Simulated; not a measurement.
The system is RbBr.

```
Rb Br
1.0
     0.00000    3.42700    3.42700
     3.42700    0.00000    3.42700
     3.42700    3.42700    0.00000
Rb Br
1 1
Direct
  0.00000 0.00000 0.00000
  0.50000 0.50000 0.50000
```

Base run:

| Property | Result |
| --- | --- |
| Program | unnamed code |
| Functional | PBEsol |
| Potentials or basis | all-electron LAPW, scalar-relativistic |
| Cutoff | 119 eV (chosen from the basis error) |
| Basis error allowed | 0.001 eV/atom |
| k mesh | 7 × 7 × 7 |
| Occupations | fermi-dirac, width 0.05 eV |
| Spin | no spin polarisation |

Its results: band gap on the k mesh 4.21 eV, direct; pressure -0.1 GPa.

Task: The run is repeated on the same cell with these changes: functional from PBEsol to r2SCAN. What comes out?

Result: Band gap on the k mesh 4.97 eV, direct; pressure 0.5 GPa.

r2SCAN gives the wider gap, since meta-GGAs in the generalised Kohn-Sham scheme recover part of the derivative discontinuity.

Caveats: an odd mesh through Γ misses points on the zone boundary, where band edges often lie (some runs).

Wall time of the runs with 2 atoms in the input: PBEsol single point, 7.2 s on one thread of Arm Neoverse N1; r2SCAN band structure, 9.8 s on one thread of Arm Neoverse V1. Each time covers all that its run computed. The hosts were shared with other jobs. The program was a development build.
